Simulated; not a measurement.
# TiB: one contact scaled

An exercise on one series of results from a longer session: the logs are not shown, and one member is left open.

Method: DFT r²SCAN, with the methods named in each step.

10 further runs of the same task are left out: 10 for a broken database entry.

## Starting point

It takes space group F-43m (No. 216, cubic). Conventional cell: a = 4.202 Å, b = 4.202 Å, c = 4.202 Å, α = 90.00°, β = 90.00°, γ = 90.00°. Ti (site symmetry -43m) is surrounded by 4 B at 1.82 Å. Around B (site symmetry -43m) lie 4 Ti at 1.82 Å.

As a file:

```cif
data_structure
_symmetry_space_group_name_H-M 'P 1'
_symmetry_Int_Tables_number 1
_cell_length_a 2.9713
_cell_length_b 2.9713
_cell_length_c 2.9713
_cell_angle_alpha 60.000
_cell_angle_beta 60.000
_cell_angle_gamma 60.000
_cell_volume 18.55
loop_
_atom_site_label
_atom_site_type_symbol
_atom_site_fract_x
_atom_site_fract_y
_atom_site_fract_z
_atom_site_occupancy
Ti1 Ti 0.25000 0.25000 0.25000 1
B1 B 0.00000 0.00000 0.00000 1
```

Atoms are numbered in the order of the input: Ti1, B2.

Set-up of the first run:

Input file input.yaml:

```yaml
crystal:
  lattice:
    - [0.0, 2.101, 2.101]
    - [2.101, 0.0, 2.101]
    - [2.101, 2.101, 0.0]
  atoms:
    - { symbol: Ti, position: [0.25, 0.25, 0.25] }
    - { symbol: B, position: [0.0, 0.0, 0.0] }
kpoints:
  mp_grid: { grid: [12, 12, 12] }
scf:
  occupations: { method: fermi_dirac, width: 0.05 }
hamiltonian:
  xc: r2scan
  pseudopotentials: { kind: all_electron, lapw: { basis_error: 0.001 } }
output:
  forces: true
  stress: true
  eigenvalues: true
  populations: true
```

Launch:

```
> dft run input.yaml --threads 1 --pin off --max-ram 2048MiB --backend cpu --events-out ev --progress --plain --runs-dir out
```

Among the steps run: The bond as given, LAPW; Shortest bond scaled by 1, PAW; Shortest bond scaled by 1, crystal datasets; Shortest bond scaled by 1.1, LAPW; Shortest bond scaled by 1.1, PAW; Shortest bond scaled by 1.1, crystal datasets; Shortest bond scaled by 0.94, LAPW; Shortest bond scaled by 0.94, PAW.

One table of the session follows, with a row left open; its other results are not shown here.

```
          method  length (Å)  pressure (GPa)  largest force (eV/Å)
            LAPW       1.710          121.68                 2.876
            LAPW       1.820               ?                     ?
            LAPW       2.001          121.88                 2.360
             PAW       1.710          121.66                 2.882
             PAW       1.820          121.14                 0.000
             PAW       2.001          121.85                 2.364
crystal datasets       1.820          121.17                 0.000
crystal datasets       2.001          121.89                 2.360
```

**Question.** Estimate the row for LAPW, 1.820.

As computed: pressure (GPa): 121.16; largest force (eV/Å): 0.000. In the column «pressure (GPa)» it lies between PAW, 1.820 (121.14) and crystal datasets, 1.820 (121.17).

Limits of these values: Warnings in the runs' records: crystal datasets made.

Timing: 8 timed runs behind this (inputs of 2 atoms) needed 9 to 85 s of wall time each (median 28 s), on one thread of Intel Xeon Platinum 8259CL (Skylake/Cascade Lake). The hosts were shared, so the times are rough. The program was a development build.
